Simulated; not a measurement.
# Ti (P6/mmm): further runs

Runs on Ti. Level: LDA. Tasks: single point, equation of state.

All numbers are computed with an electronic-structure code; they aren't measurements. Logs are shortened: lines on timing, memory, paths and dates and some standing lists are left out, and cuts for length are marked.

## 1. Starting point

The structure is hexagonal, space group P6/mmm (No. 191). Conventional cell: a = 4.567 Å, b = 4.567 Å, c = 2.826 Å, α = 90.00°, β = 90.00°, γ = 120.00°. Ti (site symmetry -6m2) has 11 Ti at 2.64 to 2.99 Å as nearest neighbours. Ti (site symmetry 6/mmm) is surrounded by 14 Ti at 2.83 to 2.99 Å.

This isn't the form of Ti at room conditions, which is hcp.

## 2. Single point, LDA, 16.00 Å³/atom (volume scaled by 0.94)

input.yaml

```yaml
crystal:
  lattice:
    - [4.4741369374, 0.0, 0.0]
    - [-2.2370684687, 3.8747162478, 0.0]
    - [0.0, 0.0, 2.7685496267]
  atoms:
    - { symbol: Ti, position: [0.6666666667, 0.3333333333, 0.5] }
    - { symbol: Ti, position: [0.3333333333, 0.6666666667, 0.5] }
    - { symbol: Ti, position: [0.0, 0.0, 0.0] }
hamiltonian:
  xc: lda
  pseudopotentials: { kind: paw }
kpoints:
  mp_grid: { grid: [7, 7, 9] }
scf:
  occupations: { method: fermi_dirac, width: 0.05 }
output:
  forces: true
  stress: true
  eigenvalues: true
```

Potentials or basis: built-in PAW.

On the command line:

```console
> dft run input.yaml --threads 2 --pin off --max-ram 5632MiB --backend cpu --events-out ev --progress --plain --runs-dir out
```

What it wrote:

```text
Warning: RAYON_NUM_THREADS=2 ignored (pool sized by the plan → 2); use --threads N
Engine: dft, x86_64-unknown-linux-gnu
Pseudopotentials: kind: paw
Pseudopotential: Ti, paw, valence charge 12, recommended cutoff 420 eV (normal), Ti.paw
Functional definition: SPW92
  exchange = slater_x
  correlation = pw_c
Crystal: 3 atoms, lattice volume = 47.996 Å³
Basis set: ecut = 420 eV, 939 PW (Γ)
Bands: 22, of which v1, the nominal top of the filled ones, is band 18 counted from 1 (17 counted from 0)
Symmetry: 24 space group operations
Space group: P6/mmm (ITA 191), of the structure as read, at distance tolerance 3.6e-5 Å
k-points: 40 of 441
Non-local potential: Ti, projectors of the file, l = 0: 3, l = 1: 2, l = 2: 3, l = 3: 1
PAW form: soft (Blöchl's): semilocal exchange-correlation on the pseudo side does not see the compensation charge
PAW frozen core: Ti, regenerated for the run's functional, and the local potential with it (the file was generated under x = pbe(κ = 0.804, μ = 0.2195149727645171), c = pbe(β = 0.06672455060314922))
PAW one-centre angular grid: Ti, 590 points (default); XC on 64 Gauss nodes
Initial density: superposition of atomic densities (neutral atoms: chi_scale 0, normalization atom), corrected by the library's trained network
Initial wavefunctions: pseudopotential atomic-orbital guess
Functional: x = slater, c = lda
SCF iter   1: F=—  HF=-7351.002793 eV  |F-HF|=—  |Δ(HF+E_count)|=         —  Δρ=1.17e-2  dr2=6.72e-2  ethr=1.77e-3  ⟨swp⟩=4.1  Hψ=3102  notcnv=0
preconditioner: auto → none  [metal: Δε(μ)=0.014 eV  Ē_g=2.574 eV  σ=0.050 eV  W_gap=0.07  n_scr=8 (ndim 8)  ℏωp=18.6 eV  f_vac=0.000  D(μ)=2.57/eV (n_scr^D=26)  sad-step TF]
SCF iter   2: F=—  HF=-7350.991799 eV  |F-HF|=—  |Δ(HF+E_count)|=   1.10e-2  Δρ=6.64e-3  dr2=2.71e-2  ethr=1.87e-4  ⟨swp⟩=2.0  Hψ=1319  notcnv=0
SCF iter   3: F=—  HF=-7350.987009 eV  |F-HF|=—  |Δ(HF+E_count)|=   4.79e-3  Δρ=6.23e-4  dr2=2.13e-4  ethr=7.53e-5  ⟨swp⟩=2.0  Hψ=1214  notcnv=0
SCF iter   4: F=—  HF=-7350.987003 eV  |F-HF|=—  |Δ(HF+E_count)|=   5.83e-6  Δρ=2.22e-4  dr2=2.85e-5  ethr=5.92e-7  ⟨swp⟩=2.5  Hψ=1528  notcnv=0
SCF iter   5: F=—  HF=-7350.986996 eV  |F-HF|=—  |Δ(HF+E_count)|=   7.82e-6  Δρ=7.85e-5  dr2=3.33e-6  ethr=7.93e-8  ⟨swp⟩=2.1  Hψ=1169  notcnv=0
SCF iter   6: F=—  HF=-7350.986995 eV  |F-HF|=—  |Δ(HF+E_count)|=   6.36e-7  Δρ=1.60e-5  dr2=1.27e-7  ethr=9.24e-9  ⟨swp⟩=2.1  Hψ=1167  notcnv=0
SCF iter   7: F=-7350.986995 eV  HF=-7350.986995 eV  |F-HF|=1.84e-9  |Δ(HF+E_count)|=   3.26e-8  Δρ=1.67e-6  dr2=2.08e-9  ethr=2.78e-10  ⟨swp⟩=4.7  Hψ=3116  notcnv=0
SCF 1 converged in 7 iterations: F = -7350.986995 eV  dr2 = 2.08e-9
SCF converged after 7 iterations
Free energy (F): -7350.986995 eV
Harris-Foulkes:  -7350.986995 eV  (|F-HF|=1.84e-9)
Internal energy: -7350.963550 eV  (E = F + TS)
E sigma→0 (E₀):  -7350.975272 eV
Entropy (-TS):   -0.023445 eV (-7.815 meV/atom)
Fermi energy:    14.274952 eV
--- Per-component energies (eV) ---
  E_band       = -426.259938
  E_kinetic    = 822.830166
  E_local      = -2324.448649  (includes V_loc(G=0)·N_el)
  E_nonlocal   = 37.049296
  E_hartree    = 961.119694
  E_xc         = -291.628913
  E_vxc        = -367.082140  (∫ρ·V_xc dr)
  E_paw        = -2998.103084  (= ΣΔE_a)
  E_vpaw       = -516.847234  (= ΣTr[D̂ρ^β])
  E_aug_tail   = 0.000280  (compensation charges beyond the density's cutoff)
  E_ewald      = -3558.760190
  E_core_change = 0.977851  (= ΣΔE_core)
  E_smearing   = -0.023445  (= −TS)
  E_closure    = 0.000000  (closes the sum)
  Σ components = -7350.986995   (vs F -7350.986995, Δ=0.00e0)
--- Forces (eV/Å), atoms counted from 1 ---
  atom   1  Ti     0.00000000    -0.00000000    -0.00000000
  atom   2  Ti    -0.00000000     0.00000000     0.00000000
  atom   3  Ti    -0.00000000    -0.00000000     0.00000000
  max |Σ_I F_I| component: 1.85e-17 eV/Å
--- Stress (GPa, compression-positive) ---
       -1.483985      -0.000000      -0.000000
        0.000000      -1.483985      -0.000000
       -0.000000      -0.000000      -0.598914
  P = ⅓ Tr σ = -1.1890 GPa (-11.890 kbar)
--- Band table (eV; the first three rows and the last of 40) ---
  k-point 0: bands = ["-41.8643", "-41.6073", "-41.3980", "-18.5271", "-18.5271", "-18.4735", "-18.4735", "-18.0684", "-17.8381", "-17.7444", "-17.7198", "-17.7198", "8.1341", "12.1316", "13.5713", "13.5713", "13.6809", "13.6809", "14.2487", "14.9631", "15.6210", "15.6210"]
  k-point 1: bands = ["-41.8526", "-41.6014", "-41.3897", "-18.5115", "-18.5115", "-18.4640", "-18.4640", "-18.1313", "-17.9152", "-17.8079", "-17.7218", "-17.7218", "8.4310", "12.3727", "13.3526", "13.3526", "13.5260", "13.5260", "14.6470", "15.2245", "15.5396", "15.5396"]
  k-point 2: bands = ["-41.8224", "-41.5868", "-41.3686", "-18.4710", "-18.4710", "-18.4400", "-18.4400", "-18.2867", "-18.1092", "-17.9667", "-17.7278", "-17.7278", "9.2593", "12.8371", "12.8371", "12.9190", "13.1578", "13.1578", "15.5046", "15.5046", "15.7603", "15.9486"]
  k-point 39: bands = ["-41.7619", "-41.4678", "-41.4246", "-18.7383", "-18.5752", "-18.5081", "-18.3007", "-18.2395", "-18.2041", "-18.1360", "-17.9883", "-17.6542", "11.4832", "12.4158", "12.8563", "13.1737", "13.1887", "13.3857", "14.4994", "14.9299", "15.1866", "15.5607"]
```

Wall time 0.6 s (2 threads of AMD EPYC 9R45 (Zen 5), shared host); peak memory 0.35 GiB.

Results:

| Property | Result |
| --- | --- |
| Free energy | -7350.9870 eV |
| Pressure | -1.2 GPa |
| Band gap on the k mesh | none (metal or under the smearing width) |

Caveat: the PAW data sets come from PBE, with cores solved anew for the run's functional, which leaves a small shift of forces and pressure.

## 3. Single point, LDA, 16.34 Å³/atom (volume scaled by 0.96)

input.yaml: that of step 2 with these lines changed.

```diff
@@ -2,5 +2,5 @@
   lattice:
-    - [4.4741369374, 0.0, 0.0]
-    - [-2.2370684687, 3.8747162478, 0.0]
-    - [0.0, 0.0, 2.7685496267]
+    - [4.5056459821, 0.0, 0.0]
+    - [-2.252822991, 3.9020038809, 0.0]
+    - [0.0, 0.0, 2.7880470975]
   atoms:
```

Potentials or basis: built-in PAW.

On the command line:

```console
> dft run input.yaml --threads 2 --pin off --max-ram 5632MiB --backend cpu --events-out ev --progress --plain --runs-dir out
```

Run time: 0.58 s. Hardware: 2 threads of AMD EPYC 9R45 (Zen 5), shared host; peak memory 0.35 GiB.

Results (log left out):

* Free energy: -7350.9713 eV
* Pressure: -3.7 GPa
* Band gap on the k mesh: none (metal or under the smearing width)

Caveat: the PAW data sets come from PBE, with cores solved anew for the run's functional, which leaves a small shift of forces and pressure.

## 4. Single point, LDA, 16.68 Å³/atom (volume scaled by 0.98)

input.yaml: that of step 3 with these lines changed.

```diff
@@ -2,5 +2,5 @@
   lattice:
-    - [4.5056459821, 0.0, 0.0]
-    - [-2.252822991, 3.9020038809, 0.0]
-    - [0.0, 0.0, 2.7880470975]
+    - [4.5367203846, 0.0, 0.0]
+    - [-2.2683601923, 3.9289151029, 0.0]
+    - [0.0, 0.0, 2.8072756161]
   atoms:
```

On the command line:

```console
> dft run input.yaml --threads 2 --pin off --max-ram 5632MiB --backend cpu --events-out ev --progress --plain --runs-dir out
```

Wall time 0.59 s (2 threads of AMD EPYC 9R45 (Zen 5), shared host); peak memory 0.35 GiB.

It converged, with:

```
Free energy            : -7350.9403 eV
Pressure               : -6.0 GPa
Band gap on the k mesh : none (metal or under the smearing width)
```

Caveat: the PAW data sets come from PBE, with cores solved anew for the run's functional, which leaves a small shift of forces and pressure.

## 5. Single point, LDA, 17.02 Å³/atom

input.yaml: that of step 4 with these lines changed.

```diff
@@ -2,5 +2,5 @@
   lattice:
-    - [4.5367203846, 0.0, 0.0]
-    - [-2.2683601923, 3.9289151029, 0.0]
-    - [0.0, 0.0, 2.8072756161]
+    - [4.5673748306, 0.0, 0.0]
+    - [-2.2836874153, 3.9554626319, 0.0]
+    - [0.0, 0.0, 2.82624427]
   atoms:
@@ -20 +20,5 @@
   eigenvalues: true
+  write_density: true
+  write_potential: true
+  elf: true
+  volumetric_format: npy
```

On the command line:

```console
> dft run input.yaml --threads 2 --pin off --max-ram 5632MiB --backend cpu --events-out ev --progress --plain --runs-dir out
```

Run time: 0.78 s. Hardware: 2 threads of AMD EPYC 9R45 (Zen 5), shared host; peak memory 0.36 GiB.

The run converged. Its results:

| Property | Result |
| --- | --- |
| Free energy | -7350.8955 eV |
| Pressure | -8.0 GPa |
| Band gap on the k mesh | none (metal or under the smearing width) |

Caveat: the PAW data sets come from PBE, with cores solved anew for the run's functional, which leaves a small shift of forces and pressure.

## 6. Single point, LDA, 17.36 Å³/atom (volume scaled by 1.02)

input.yaml: that of step 5 with these lines changed.

```diff
@@ -2,5 +2,5 @@
   lattice:
-    - [4.5673748306, 0.0, 0.0]
-    - [-2.2836874153, 3.9554626319, 0.0]
-    - [0.0, 0.0, 2.82624427]
+    - [4.5976232276, 0.0, 0.0]
+    - [-2.2988116138, 3.9816585121, 0.0]
+    - [0.0, 0.0, 2.8449616649]
   atoms:
```

Potentials or basis: built-in PAW.

On the command line:

```console
> dft run input.yaml --threads 2 --pin off --max-ram 5632MiB --backend cpu --events-out ev --progress --plain --runs-dir out
```

Wall time 0.8 s (2 threads of AMD EPYC 9R45 (Zen 5), shared host); peak memory 0.36 GiB.

The run converged. Its results:

```
Free energy            : -7350.8381 eV
Pressure               : -9.9 GPa
Band gap on the k mesh : none (metal or under the smearing width)
```

Caveat: the PAW data sets come from PBE, with cores solved anew for the run's functional, which leaves a small shift of forces and pressure.

## 7. Single point, LDA, 17.70 Å³/atom (volume scaled by 1.04)

input.yaml: that of step 6 with these lines changed.

```diff
@@ -2,5 +2,5 @@
   lattice:
-    - [4.5976232276, 0.0, 0.0]
-    - [-2.2988116138, 3.9816585121, 0.0]
-    - [0.0, 0.0, 2.8449616649]
+    - [4.6274787604, 0.0, 0.0]
+    - [-2.3137393802, 4.007514162, 0.0]
+    - [0.0, 0.0, 2.8634359596]
   atoms:
@@ -20,5 +20 @@
   eigenvalues: true
-  write_density: true
-  write_potential: true
-  elf: true
-  volumetric_format: npy
```

On the command line:

```console
> dft run input.yaml --threads 2 --pin off --max-ram 5632MiB --backend cpu --events-out ev --progress --plain --runs-dir out
```

Wall time 0.62 s (2 threads of AMD EPYC 9R45 (Zen 5), shared host); peak memory 0.35 GiB.

Results (log left out):

- Free energy: -7350.7694 eV
- Pressure: -11.6 GPa
- Band gap on the k mesh: none (metal or under the smearing width)

Caveat: the PAW data sets come from PBE, with cores solved anew for the run's functional, which leaves a small shift of forces and pressure.

## 8. Single point, LDA, 18.04 Å³/atom (volume scaled by 1.06)

input.yaml: that of step 7 with these lines changed.

```diff
@@ -2,5 +2,5 @@
   lattice:
-    - [4.6274787604, 0.0, 0.0]
-    - [-2.3137393802, 4.007514162, 0.0]
-    - [0.0, 0.0, 2.8634359596]
+    - [4.6569539421, 0.0, 0.0]
+    - [-2.328476971, 4.0330404181, 0.0]
+    - [0.0, 0.0, 2.881674897]
   atoms:
```

On the command line:

```console
> dft run input.yaml --threads 2 --pin off --max-ram 5632MiB --backend cpu --events-out ev --progress --plain --runs-dir out
```

Wall time 0.79 s (2 threads of AMD EPYC 9R45 (Zen 5), shared host); peak memory 0.36 GiB.

It converged, with:

```yaml
Free_energy: -7350.6904 eV
Pressure: -13.1 GPa
Band_gap_on_the_k_mesh: none (metal or under the smearing width)
```

Caveat: the PAW data sets come from PBE, with cores solved anew for the run's functional, which leaves a small shift of forces and pressure.

## 9. Equation of state, LDA

Potentials or basis: built-in PAW.

No new run: the results of the series are fitted here.

What came out:

| Quantity | Value |
| --- | --- |
| Equilibrium volume | 15.85 Å³/atom (rough: see the caveat) |
| Bulk modulus at fixed shape and positions | 129 GPa (rough) |

Energy against volume, from the lowest point:
| volume (Å³/atom) | energy (meV/atom) |
| --- | --- |
| 15.999 | 0.00 |
| 16.339 | 5.24 |
| 16.679 | 15.57 |
| 17.020 | 30.51 |
| 17.360 | 49.62 |
| 17.701 | 72.53 |
| 18.041 | 98.85 |

Caveat: the minimum lies near or beyond the end of the volumes run; the cell was scaled at fixed shape and fractional positions, which overstates the stiffness of a crystal with free parameters, most of all of layers and chains.
